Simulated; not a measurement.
Ta2O5:

```
Ta O
1.0
     3.40078    0.00000    0.00000
    -0.00806    3.86025    0.00000
    -0.69986   -0.10829    8.18171
Ta O
2 5
Direct
  0.51129 0.99623 0.53826
  0.90726 0.00856 0.98015
  0.58029 0.00034 0.77399
  0.98289 0.98619 0.43012
  0.47247 0.00858 0.10143
  0.49368 0.49348 0.54791
  0.99212 0.50661 0.95813
```

The cell comes from a database or a generator and needn't be the stable form of this composition.

Base run:

```yaml
Program: an electronic-structure code
Functional: LDA
Potentials_or_basis: all-electron LAPW, scalar-relativistic
Cutoff: 510 eV (chosen from the basis error)
Basis_error_allowed: 0.002 eV/atom
k_mesh: 8 × 7 × 4
Occupations: fermi-dirac, width 0.05 eV
Spin: no spin polarisation
```

Its results: band gap on the k mesh 2.50 eV, indirect (least direct gap 2.84 eV); pressure -9.3 GPa; largest force 0.731 eV/Å.

Q: The run is repeated on the same cell with these changes: functional from LDA to PBEsol. What comes out?

A: Band gap on the k mesh 2.57 eV, indirect (least direct gap 2.90 eV); pressure -5.3 GPa; largest force 0.431 eV/Å.

PBEsol binds less tightly than LDA, so the same cell stands under more pressure.

Caveats: spin-orbit coupling is left out, which moves the levels of the heavy elements.

Wall times with 7 atoms in the input: PBEsol band structure, 6 min; LDA band structure, 6.3 min. They ran on 4 threads of AMD EPYC 7R43 (Zen 3). The times give a sense of scale, and aren't a controlled comparison. The hosts were shared with other jobs. The program was a development build.
